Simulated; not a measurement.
**CuCl2: the effect of functional**

The system is CuCl2.

```
CELL_PARAMETERS angstrom
4.55059 0.00000 0.00000
0.00000 4.55059 0.00000
0.00000 0.00000 4.34631
ATOMIC_POSITIONS crystal
Cu 0.00000 0.00000 0.00000
Cl 0.00000 0.50000 0.00000
Cl 0.50000 0.00000 0.00000
```

Measurements of this composition are mostly on another form, of space group No. 12.

The cell isn't the ideal one: volume scaled by 1.02.

Alike in all runs:

```yaml
Program: an electronic-structure code
Task: single point
Potentials_or_basis: all-electron LAPW, scalar-relativistic
Basis_error_allowed: 0.002 eV/atom
k_mesh: 6 × 6 × 6
Occupations: fermi-dirac, width 0.05 eV
Spin: no spin polarisation
```

Problem. One run gave: pressure -3.9 GPa. Which functional did it use?
A. r2SCAN
B. PBEsol
C. LDA

Solution. C.

```csv
functional,cutoff,pressure (GPa)
LDA,281 eV (chosen from the basis error),-3.9
PBEsol,280 eV (chosen from the basis error),-2.2
r2SCAN,280 eV (chosen from the basis error),-1.5
```

Caveats: an odd number of electrons without spin polarisation forces a metal; a magnetic or distorted state may lie lower; the run has no spin polarisation; this functional lacks dispersion, which binds the layers, so the pressure and a relaxed spacing across them are unreliable (some runs).

Wall-clock times with 3 atoms in the input: PBEsol single point, 27 s; LDA single point, 29 s; r2SCAN single point, 30 s. They ran on 2 threads of Intel Xeon at 2.5 GHz (Skylake/Cascade Lake). The times give a sense of scale, and aren't a controlled comparison. The hosts were shared, and the program was a development build.
